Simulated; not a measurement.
All numbers below come from DFT PBE, scalar-relativistic, plane waves, PAW. All cells share a 420 eV cutoff and Γ-centred k meshes spaced about 0.3 Å⁻¹ or finer (0.25 for metals, 2π included). No spin polarisation.

Temperature and zero-point effects are left out.

Compare these two cells of LaB6, each relaxed at this level.

1.

```
La B
1.0
     2.54122   -4.29994    0.00000
     2.54122    4.29994    0.00000
     0.00000    0.00000    3.50789
La B
1 6
Direct
  0.00000 0.00000 0.00000
  0.67461 0.32539 0.24465
  0.32539 0.67461 0.75535
  0.32539 0.67461 0.24465
  0.67461 0.32539 0.75535
  0.50000 0.00000 0.50000
  0.00000 0.50000 0.50000
```

2.

```
La B
1.0
     4.15487    0.00000    0.00000
     0.00000    4.15487    0.00000
     0.00000    0.00000    4.15487
La B
1 6
Direct
  0.50000 0.50000 0.50000
  0.69983 0.00000 0.00000
  0.30017 0.00000 0.00000
  0.00000 0.00000 0.69983
  0.00000 0.00000 0.30017
  0.00000 0.30017 0.00000
  0.00000 0.69983 0.00000
```

Question: Which would you expect to be lower, and how large is the difference?

Answer: Cell 2 is lower, by 0.61 eV/atom. Cell 1 has space group Cmmm (No. 65), 11.0 Å³/atom and no gap on its mesh; cell 2 has space group Pm-3m (No. 221), 10.2 Å³/atom and no gap. Counting B atoms around La (those within 1.25 times the shortest such distance or 1.15 times the sum of covalent radii, 1.27 where that leaves under three), cell 1 has La 20 and cell 2 has La 24. Cell 1 holds B–B nets (shortest 1.68 Å); cell 2 holds B–B bonds in all directions (shortest 1.66 Å). The denser one is the lower, and pressure would at first widen the difference. Both come from trial cells of a structure search. Cell 2 has the structure into which a cell as deposited in COD relaxes.

With atoms moved at random, cell 2 came back. Cell 1 had no clear such test and can be a saddle point.

Wall time of the runs, where recorded: PBE cell relaxation (3 runs, 7 atoms), 6.8 to 99 s each on one thread; PBE phonon run, 79 s on 3 threads. They ran on Intel Xeon 6975P-C (Granite Rapids). Launch command of the longest: `dft run input.yaml --threads 1 --pin off --max-ram 2560MiB --backend cpu --events-out ev --progress --plain --runs-dir out`. This isn't a like-for-like benchmark. The hosts were shared, so the times are rough. The program was a development build.
